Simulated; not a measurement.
Does this entry for Ta₂O₅ lie near equilibrium?

The cell is a Materials Project structure (computed, not necessarily an observed phase), atoms as given.

Space group Pm (No. 6); a = 6.2274, b = 3.8754, c = 7.4249 Å.

| site | Wyckoff | site symmetry | x | y | z |
| --- | --- | --- | --- | --- | --- |
| Ta1 | 1a | m | 0.0022 | 0.0000 | 0.0003 |
| Ta2 | 1a | m | 0.0028 | 0.0000 | 0.5007 |
| Ta3 | 1a | m | 0.5342 | 0.0000 | 0.2503 |
| Ta4 | 1a | m | 0.4708 | 0.0000 | 0.7503 |
| O5 | 1b | m | 0.0086 | 0.5000 | 0.0012 |
| O6 | 1b | m | 0.0089 | 0.5000 | 0.4991 |
| O7 | 1b | m | 0.5699 | 0.5000 | 0.2505 |
| O8 | 1b | m | 0.4414 | 0.5000 | 0.7505 |
| O9 | 1a | m | 0.3188 | 0.0000 | 0.0635 |
| O10 | 1a | m | 0.8805 | 0.0000 | 0.2504 |
| O11 | 1a | m | 0.6952 | 0.0000 | 0.5683 |
| O12 | 1a | m | 0.3203 | 0.0000 | 0.4387 |
| O13 | 1a | m | 0.1280 | 0.0000 | 0.7504 |
| O14 | 1a | m | 0.6937 | 0.0000 | 0.9338 |

One atom of each set is listed.

Level of theory: DFT, PBE, plane waves and PAW (field gradients read without the response of the frozen cores, which leaves them typically 4 to 6 % off), scalar-relativistic, 420 eV cutoff, Γ-centred 3×5×3 k-points, Fermi–Dirac smearing 0.02 eV.

Q: Do the atoms and the cell lie near the calculated equilibrium?

A: Nearly. The largest force is 0.10 eV/Å, on atom 9 (O: 2 Ta at 1.93–2.03 Å, angle 147°; also 1 Ta at 2.51 Å), and the pressure is -1.0 GPa.

The run behind this (14 atoms in its input) needed 7.5 s (wall time) on one thread of AMD EPYC 9R45 (Zen 5), with a peak memory of 0.5 GiB. Launch command: `dft run input.yaml --threads 1 --pin off --max-ram 3072MiB --backend cpu --events-out ev --progress --plain --runs-dir out`. The host was shared, so the time is rough. The program was a development build.
